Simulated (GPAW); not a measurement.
# HfS2 (P-3m1) in GPAW: equation of state

Aim: energy against volume of HfS2 in PBEsol, for its equilibrium volume and stiffness.

Program: GPAW 26.7.0. These are calculated values, not measurements. Logs are shortened: lines on timing, memory, paths and dates and some standing lists are left out, and cuts for length are marked. The log counts tension as positive stress, the text compression.

## Step 1: The crystal as given

It takes space group P-3m1 (No. 164, trigonal). The conventional cell has a = 3.640 Å, b = 3.640 Å, c = 6.056 Å, α = 90.00°, β = 90.00°, γ = 120.00°. Hf (site symmetry -3m) has 6 S at 2.54 Å as nearest neighbours. S (site symmetry 3m) is surrounded by 3 Hf at 2.54 Å.

The cell is a database's computed one.

## Step 2: Equation of state, PBEsol

Input file run.py:

```python
from ase import Atoms
from ase.eos import EquationOfState
from ase.io import Trajectory
from ase.units import GPa
from gpaw import GPAW, PW, setup_paths

setup_paths.insert(0, '.')

atoms = Atoms(['Hf', 'S', 'S'],
              cell=[[3.63966418, 0.0, 0.0],
                    [-1.81983209, 3.1520416411, 0.0],
                    [0.0, 0.0, 6.05556247]],
              scaled_positions=[[0.0, 0.0, 0.0],
                                [0.3333333333, 0.6666666667, 0.23604795],
                                [0.6666666667, 0.3333333333, 0.76395205]],
              pbc=True)

traj = Trajectory('eos.traj', 'w')
volumes, energies = [], []
for x in [0.94, 0.96, 0.98, 1.0, 1.02, 1.04, 1.06]:
    a = atoms.copy()
    a.set_cell(atoms.cell * x**(1 / 3), scale_atoms=True)
    calc = GPAW(mode=PW(600),
                xc='PBEsol',
                kpts={'size': (8, 8, 5), 'gamma': True},
                occupations={'name': 'fermi-dirac', 'width': 0.05},
                nbands=24,
                convergence={'density': 1e-05, 'energy': 1e-05},
                maxiter=150,
                txt=f'eos-{x:.2f}.txt')
    a.calc = calc
    energies.append(a.get_potential_energy(force_consistent=True))
    volumes.append(a.get_volume())
    p = -a.get_stress()[:3].mean() / GPa
    calc.write(f'eos-{x:.2f}.gpw')
    traj.write(a)
    print(f'{x:.2f} {volumes[-1]:10.4f} A^3 {energies[-1]:14.6f} eV {p:9.3f} GPa', flush=True)

v0, e0, B = EquationOfState(volumes, energies, eos='birchmurnaghan').fit()
print(f'V0 = {v0:.4f} A^3, E0 = {e0:.6f} eV, B0 = {B / GPa:.2f} GPa')
```

Potentials or basis: PAW data sets generated in the run's folder for this functional, pw.

The run is started by

```bash
> gpaw-setup -f PBEsol Hf S
> OMP_NUM_THREADS=1 python run.py
```

The log of the run:

```text
__  _  _
 | _ |_)|_||  |
 |__||  | ||/\| - 26.7.0

Input parameters:
  mode=PW(ecut=600.0),
  convergence={'density': 1e-05, 'energy': 1e-05},
  kpts=MonkhorstPack(size=(8, 8, 5), gamma=True),
  maxiter=150,
  nbands=24,
  occupations=Occupations(name='fermi-dirac', width=0.05),
  xc=XC(name='PBEsol')

Diagonalizing LCAO Hamiltonian
Converting LCAO to pw mode

            S

         S

       Hf

Atoms  # Å, Bohr magnetons
|   | symbol |         x |        y |        z |    initial magnetic moments |
|---|--------|-----------|----------|----------|-----------------------------|
| 0 |     Hf |  0.000000 | 0.000000 | 0.000000 | ( 0.0000,  0.0000,  0.0000) |
| 1 |      S | -0.000000 | 2.058464 | 1.400223 | ( 0.0000,  0.0000,  0.0000) |
| 2 |      S |  1.782682 | 1.029232 | 4.531721 | ( 0.0000,  0.0000,  0.0000) |

Unit cell  # Å
| periodic |         x |        y |        z |  lengths |     angles |
|----------|-----------|----------|----------|----------|------------|
|      yes |  3.565364 | 0.000000 | 0.000000 | 3.565364 |  90.000000 |
|      yes | -1.782682 | 3.087696 | 0.000000 | 3.565364 |  90.000000 |
|      yes |  0.000000 | 0.000000 | 5.931945 | 5.931945 | 120.000000 |

Number of symmetries: 12
Symmetry operations  # r_c * U_cc + t_c -> r_c
|    | kind |            matrix            |
|----|------|------------------------------|
|  0 |  σ   |  1, 1, 0,  0,-1, 0,  0, 0, 1 |
|  1 |  S6  |  1, 1, 0, -1, 0, 0,  0, 0,-1 |
|  2 |  E   |  1, 0, 0,  0, 1, 0,  0, 0, 1 |
|  3 |  C2  |  1, 0, 0, -1,-1, 0,  0, 0,-1 |
|  4 |  C2  |  0, 1, 0,  1, 0, 0,  0, 0,-1 |
|  5 |  C3  |  0, 1, 0, -1,-1, 0,  0, 0, 1 |
|  6 |  S6  |  0,-1, 0,  1, 1, 0,  0, 0,-1 |
|  7 |  σ   |  0,-1, 0, -1, 0, 0,  0, 0, 1 |
|  8 |  σ   | -1, 0, 0,  1, 1, 0,  0, 0, 1 |
|  9 |  i   | -1, 0, 0,  0,-1, 0,  0, 0,-1 |
| 10 |  C3  | -1,-1, 0,  1, 0, 0,  0, 0, 1 |
| 11 |  C2  | -1,-1, 0,  0, 1, 0,  0, 0,-1 |

BZ-sampling:
  Number of BZ points: 320
  Number of IBZ points: 40

  Monkhorst-Pack size: [8, 8, 5]
  Monkhorst-Pack shift: [0.0625, 0.0625, 0.0]

K-points  # in reciprocal-cell coordinates
|     |                                coordinates |     weight |
|-----|--------------------------------------------|------------|
|   0 | (  0.00000000,   0.00000000,   0.00000000) | 0.00312500 |
|   1 | (  0.00000000,   0.00000000,   0.20000000) | 0.00625000 |
|   2 | (  0.00000000,   0.00000000,   0.40000000) | 0.00625000 |
|   3 | (  0.12500000,   0.00000000,  -0.40000000) | 0.01875000 |
|   4 | (  0.12500000,   0.00000000,  -0.20000000) | 0.01875000 |
|   5 | (  0.12500000,   0.00000000,   0.00000000) | 0.01875000 |
|   6 | (  0.12500000,   0.00000000,   0.20000000) | 0.01875000 |
|   7 | (  0.12500000,   0.00000000,   0.40000000) | 0.01875000 |
|   8 | (  0.25000000,  -0.12500000,   0.00000000) | 0.01875000 |
|   9 | (  0.25000000,  -0.12500000,   0.20000000) | 0.03750000 |
| ... |                                            |            |
|  39 | (  0.50000000,   0.50000000,   0.40000000) | 0.01875000 |

Plane wave coefficients: 2208
Cutoff: 600.0 eV

Spin-components: 1 (collinear spins)
Bands:           24
Projectors:      16
Spin-degeneracy: 2
Datatype:        complex128

Parallelization:
  kpt:    1
  domain: 1
  band:   1

Density:
  Valence electrons: 24.0
  Components: 1
  Grid points: [21 21 35]
  Charge: 0.0  # |e|

Potential:
  Grid points: [21 21 35]

species:
  Hf:
    name:    Hafnium
    Z:       72.0
    valence: 12
    core:    60
    charge:  0.0  # [|e|]
    compensation charges:
      type: gauss
      rc: 0.41  # [Å]
      lmax: 2
    cutoffs:
      filter: 2.36  # [Å]
      core: 4.02  # [Å]
    projectors
    | kind |    occ | energy [eV] | rcut [Å] |
    |------|--------|-------------|----------|
    |   5s |  2.000 |     -66.855 |    1.397 |
    |   6s |  2.000 |      -5.120 |    1.397 |
    |   5p |  6.000 |     -35.615 |    1.307 |
    |   6p |  0.000 |      -1.375 |    1.307 |
    |   5d |  2.000 |      -2.724 |    1.334 |
    |    d |        |      24.487 |    1.334 |

    Using partial waves for Hf as LCAO basis

  S:
    name:    Sulfur
    Z:       16.0
    valence: 6
    core:    10
    charge:  0.0  # [|e|]
    compensation charges:
      type: gauss
      rc: 0.24  # [Å]
      lmax: 2
    cutoffs:
      filter: 1.77  # [Å]
      core: 1.66  # [Å]
    projectors
    | kind |    occ | energy [eV] | rcut [Å] |
    |------|--------|-------------|----------|
    |   3s |  2.000 |     -17.192 |    0.974 |
    |   3p |  4.000 |      -6.978 |    0.979 |
    |    s |        |      10.020 |    0.974 |
    |    p |        |      20.234 |    0.979 |
    |    d |        |       0.000 |    0.900 |

    Using partial waves for S as LCAO basis

Reference energy: -431442.773977  # eV

eigensolver:
[... 26 lines left out ...]
convergence criteria:
- Maximum integral of absolute [dens]ity change: 1e-05 electrons / valence electron
- Maximum [total energy] change in last 3 cyles: 1e-05 eV / valence electron
- Maximum integral of absolute [eigenst]ate change: 4e-08 eV^2 / valence electron
maximum number of iterations: 150

SCF iterations
|iter     | |      energy | eigst |  dens |
|---------|-|-------------|-------|-------|
|iter:   1| |  -22.208947 | +0.03 |       |
|iter:   2| |  -22.066457 | -1.90 | -1.05 |
|iter:   3| |  -21.527089 | -1.30 | -1.10 |
|iter:   4| |  -21.518967 | -2.35 | -1.61 |
|iter:   5| |  -21.501273 | -3.16 | -1.80 |
|iter:   6| |  -21.501326 | -3.88 | -2.12 |
|iter:   7| |  -21.501330c| -5.70 | -3.33 |
|iter:   8| |  -21.501331c| -6.96 | -3.78 |
|iter:   9| |  -21.501331c| -7.66c| -4.81 |
|iter:  10| |  -21.501331c| -8.36c| -5.49c|

Converged in 10 steps
Energy contributions relative to reference atoms: (reference = -431442.773977)

Energy contributions:
  Kinetic:          30.091761
  Coulomb:         -30.927760
  Zero:             -0.237150
  External:          0.000000
  Xc:              -20.428182
  Entropy:          -0.000002
  Spinorbit:         0.000000
  ----------------------------
  Free energy:     -21.501332
  Extrapolated:    -21.501331

dipole moment: (-6.477252, -11.218930, -21.553311)  # |e|*Ang

Fermi level: 5.941
Eigenvalues  # (at kpt = [0.000, 0.000, 0.000])
| band index |      eig [eV] | occ [0-2] |
|------------|---------------|-----------|
|          0 |       -56.183 |     2.000 |
|        ... |               |           |
|          4 |        -7.931 |     2.000 |
|          5 |        -6.037 |     2.000 |
|          6 |         0.491 |     2.000 |
|          7 |         2.429 |     2.000 |
|          8 |         2.429 |     2.000 |
|          9 |         5.323 |     2.000 |
[... 8 lines left out ...]
|         18 |        11.239 |     0.000 |
|         19 |        15.031 |     0.000 |
|        ... |               |           |
|         23 |        20.003 |     0.000 |

Gap: 1.048 eV
Transition (v -> c):
  (s=0, k=5, n=11, [0.12, 0.00, 0.00]) -> (s=0, k=39, n=12, [0.50, 0.50, 0.40])
Direct/indirect transitions are different
Direct gap: 1.799 eV
Transition at: (s=0, k=12, n=11, [0.25, 0.00, -0.20])

Stress tensor  # eV/Ang^3
|         x |         y |         z |
|-----------|-----------|-----------|
| -0.031817 |  0.000000 |  0.000000 |
|  0.000000 | -0.031817 | -0.000000 |
|  0.000000 | -0.000000 | -0.035398 |

# Writing to eos-0.94.gpw (mode='')
```

Run time: 3.8 min. Hardware: 1 thread of Arm Neoverse V2, shared host; peak memory 0.36 GiB.

Results:

```
Equilibrium volume                        : 22.86 Å³/atom
Bulk modulus at fixed shape and positions : 99 GPa
Pressure derivative of the bulk modulus   : 4.1
```

Energy against volume, from the lowest point:
```csv
volume (Å³/atom),energy (meV/atom)
21.768,17.14
22.231,5.25
22.694,0.00
23.157,0.75
23.620,6.92
24.084,17.97
24.547,33.42
```

Caveat: the cell was scaled at fixed shape and fractional positions, which overstates the stiffness of a crystal with free parameters, most of all of layers and chains; this functional lacks dispersion, which binds the layers, so the pressure and a relaxed spacing across them are unreliable. Spin-orbit coupling is left out, which matters for the levels of Hf.
